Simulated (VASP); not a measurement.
BiClO:

```
Bi Cl O
1.0
     3.88551    0.00000    0.00000
     0.00000    3.88551    0.00000
     0.00000    0.00000    7.34890
Bi Cl O
2 2 2
Direct
  0.00000 0.50000 0.67096
  0.50000 0.00000 0.32904
  0.50000 0.00000 0.85280
  0.00000 0.50000 0.14720
  0.50000 0.50000 0.50000
  0.00000 0.00000 0.50000
```

```yaml
Program: VASP 6.6.1
Task: relaxation of cell and atoms
Functional: PBE
Potentials_or_basis: VASP PAW PBE potentials, release 54 (Bi_d, Cl, O)
Cutoff: 600 eV
k_mesh: 7 × 7 × 4
Occupations: fermi-dirac, width 0.05 eV
Spin: no spin polarisation
```

At the start: pressure 4.2 GPa; volume 18.49 Å³/atom.

Q: Where does the relaxation end?

A: Over 18 steps the energy falls by 14.1 meV/atom and the volume is 20.20 Å³/atom (+9.3 %); space group P4/nmm (No. 129, to 0.05 Å).

Step by step:
| step | energy change (eV) | largest force (eV/Å) | pressure (GPa) | volume (Å³) |
| --- | --- | --- | --- | --- |
| 1 | 0.0000 | 0.3825 | 4.17 | 110.95 |
| 2 | -0.0166 | 0.6894 | -2.77 | 118.85 |
| 3 | -0.0562 | 0.2283 | 0.16 | 115.13 |
| 4 | -0.0604 | 0.1192 | 0.07 | 115.64 |
| 5 | -0.0629 | 0.1130 | -0.03 | 116.34 |
| 6 | -0.0663 | 0.1054 | 0.05 | 116.56 |
| 7 | -0.0736 | 0.0809 | 0.30 | 117.19 |
| 8 | -0.0751 | 0.0359 | 0.93 | 118.38 |
| 9 | -0.0766 | 0.0530 | 0.66 | 117.91 |
| 10 | -0.0785 | 0.0556 | 0.39 | 118.50 |
| 11 | -0.0799 | 0.1142 | -0.02 | 119.44 |
| 12 | -0.0801 | 0.1380 | -0.16 | 119.77 |
| 13 | -0.0814 | 0.0958 | -0.15 | 120.06 |
| 14 | -0.0834 | 0.0588 | -0.14 | 120.80 |
| 15 | -0.0836 | 0.0574 | -0.13 | 121.10 |
| 16 | -0.0841 | 0.0515 | -0.01 | 121.06 |
| 17 | -0.0845 | 0.0514 | 0.22 | 120.97 |
| 18 | -0.0848 | 0.0075 | 0.09 | 121.21 |

Final structure:
```
Bi Cl O
1.0
     3.91520    0.00000    0.00000
     0.00000    3.91520    0.00000
     0.00000    0.00000    7.90761
Bi Cl O
2 2 2
Cartesian
  0.0000 1.9576 5.2320
  1.9576 0.0000 2.6756
  1.9576 0.0000 6.6097
  0.0000 1.9576 1.2979
  1.9576 1.9576 3.9538
  0.0000 0.0000 3.9538
```

The cell as given is a measured one (18.49 Å³/atom); PBE puts the equilibrium volume +9.3 % from it, thermal expansion not counted.

The PBE cell relaxation behind this (6 atoms in its input) needed 17 min of wall time on one MPI rank of Intel Xeon Platinum 8259CL (Skylake/Cascade Lake). Launch command: `mpirun -np 1 vasp_std > vasp.out`. The host was shared, so the time is rough.
